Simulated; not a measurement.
# Polymorphs of Li₃Al₂

Level of theory: DFT PBE, scalar-relativistic, plane waves, PAW. All cells share a 420 eV cutoff and Γ-centred k meshes spaced at most 0.3 Å⁻¹ (0.19 for metals, 2π included).

Temperature and zero-point effects are left out. The comparison covers the computed candidates alone. The k mesh leaves about 4 meV/atom of noise in metals. No run is spin-polarised.

```json
{"#": "1", "started from": "database cell", "space group": "R-3m (No. 166)", "atoms": "5", "V (Å³/atom)": "16.2", "ΔE (meV/atom)": "0", "gap on mesh (eV)": "0.00", "rattle test": "-"}
{"#": "2", "started from": "sites of a reported Zr3Ga2 cell, changed", "space group": "P4/mbm (No. 127)", "atoms": "10", "V (Å³/atom)": "17.5", "ΔE (meV/atom)": "114", "gap on mesh (eV)": "0.00", "rattle test": "-"}
{"#": "3", "started from": "sites of a reported Ga3Ni2 cell", "space group": "P-3m1 (No. 164)", "atoms": "5", "V (Å³/atom)": "19.2", "ΔE (meV/atom)": "140", "gap on mesh (eV)": "0.00", "rattle test": "returns"}
{"#": "4", "started from": "sites of a reported La2O3 cell, changed", "space group": "P-62m (No. 189)", "atoms": "5", "V (Å³/atom)": "18.5", "ΔE (meV/atom)": "222", "gap on mesh (eV)": "0.00", "rattle test": "-"}
```

The lowest structure: Space group R-3m (No. 166), trigonal, a = 4.453 Å, c = 14.113 Å. Li on Wyckoff site a (1 atom of the primitive cell) has 6 Li at 2.75 Å, 2 Al at 2.79 Å and 6 Al at 3.21 Å; Li on Wyckoff site c (2 atoms of the primitive cell) is coordinated by 3 Al at 2.73 Å, 4 Li at 2.74–2.75 Å, 1 Al at 2.90 Å, 3 Al at 3.14 Å and 3 Li at 3.24 Å; Al is coordinated by 3 Al at 2.72 Å, 5 Li at 2.73–2.90 Å and 6 Li at 3.14–3.21 Å. Its energy against the elements is -0.19 eV/atom. Energies over the elements count from the lowest elemental structures computed at the same level, with no empirical corrections.

```xyz
5
Lattice="2.2266 1.2855 4.7042 -2.2266 1.2855 4.7042 0.0000 -2.5710 4.7042" Properties=species:S:1:pos:R:3 pbc="T T T"
Li    0.0000    0.0000    0.0000
Li    0.0000    0.0000    8.4245
Li    0.0000    0.0000    5.6881
Al    0.0000    0.0000   11.3238
Al    0.0000    0.0000    2.7889
```

The second: Space group P4/mbm (No. 127), tetragonal, a = 7.821 Å, c = 2.869 Å. Around Li on Wyckoff site a (2 atoms of the primitive cell) lie 2 Li at 2.87 Å, 4 Al at 3.12 Å and 8 Li at 3.22 Å; Li on Wyckoff site h (4 atoms of the primitive cell) is coordinated by 6 Al at 2.67–2.77 Å, 2 Li at 2.87 Å and 4 Li at 3.22 Å; Al is coordinated by 1 Al at 2.65 Å, 6 Li at 2.67–2.77 Å, 2 Al at 2.87 Å and 2 Li at 3.12 Å.

Run times: 10 of the runs behind this took 1.9 s to 2.1 min of wall time each (median 25 s), on 1 to 2 threads of Intel Xeon 6975P-C (Granite Rapids) or Intel Xeon Platinum 8259CL (Skylake/Cascade Lake), where recorded. Launch command of the longest: `dft run input.yaml --threads 1 --pin off --max-ram 2560MiB --backend cpu --events-out ev --progress --plain --runs-dir out`. Some hosts were shared, so the times are rough. The program was a development build.
